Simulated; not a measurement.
**ZnCdSeS: band structure with r2SCAN**

ZnCdSeS:

```xyz
4
Lattice="4.1075 0.0000 0.0000 -2.0538 3.5572 0.0000 0.0000 0.0000 6.8276" Properties=species:S:1:pos:R:3 pbc="T T T"
Cd    0.0000    0.0000    3.5297
Se    0.0000    2.3715    2.4140
Zn    0.0000    2.3715    6.7560
S     0.0000    0.0000    6.0900
```

The cell comes from a database or a generator and needn't be the stable form of this composition.

- Program: an electronic-structure code
- Task: band structure
- Functional: r2SCAN
- Potentials or basis: all-electron LAPW, scalar-relativistic
- Cutoff: 277 eV (chosen from the basis error)
- Basis error allowed: 0.002 eV/atom
- k mesh: 8 × 8 × 4
- Occupations: fermi-dirac, width 0.05 eV
- Spin: no spin polarisation

```
Pressure                : -2.2 GPa
Largest force           : 0.087 eV/Å
Band gap on the k mesh  : 1.07 eV, direct
Band gap along the path : 1.07 eV, direct
```

Forces on the atoms (eV/Å):
```
Cd   0.000  0.000 -0.045
Se   0.000  0.000 -0.026
Zn   0.000  0.000  0.087
S    0.000  0.000 -0.016
```

Stress tensor (GPa, compression positive):
```
-2.23  0.00  0.00
 0.00 -2.23  0.00
 0.00  0.00 -2.14
```

Levels at the corners of the path, in eV from the valence-band top:
```
point  band 35  band 36  band 37  band 38  band 39  band 40  band 41  band 42  band 43  band 44
    Γ    -1.41    -1.41    -0.55     0.00     0.00     1.07     2.93     6.14     6.14     6.40
    M    -3.81    -3.14    -2.42    -1.79    -0.80     3.21     3.89     4.88     6.64     6.77
    K    -3.73    -3.64    -2.47    -2.18    -1.92     4.16     4.91     5.22     7.06     7.29
    Γ    -1.41    -1.41    -0.55     0.00     0.00     1.07     2.93     6.14     6.14     6.40
    A    -3.07    -1.31    -1.31    -0.14    -0.14     2.34     3.43     5.44     6.26     6.26
    L    -4.29    -2.22    -1.86    -1.71    -1.10     2.96     3.33     4.62     5.66     7.87
    H    -4.14    -3.29    -2.43    -1.60    -1.46     3.99     4.12     5.47     5.84     6.46
    A    -3.07    -1.31    -1.31    -0.14    -0.14     2.34     3.43     5.44     6.26     6.26
```

It took 5.2 min on 2 threads of Intel(R) Xeon(R) Processor @ 2.50GHz (Skylake/Cascade Lake) (shared host), peak memory 0.66 GiB.

r2SCAN opens gaps a little over a GGA but as a rule still falls short of measured ones.
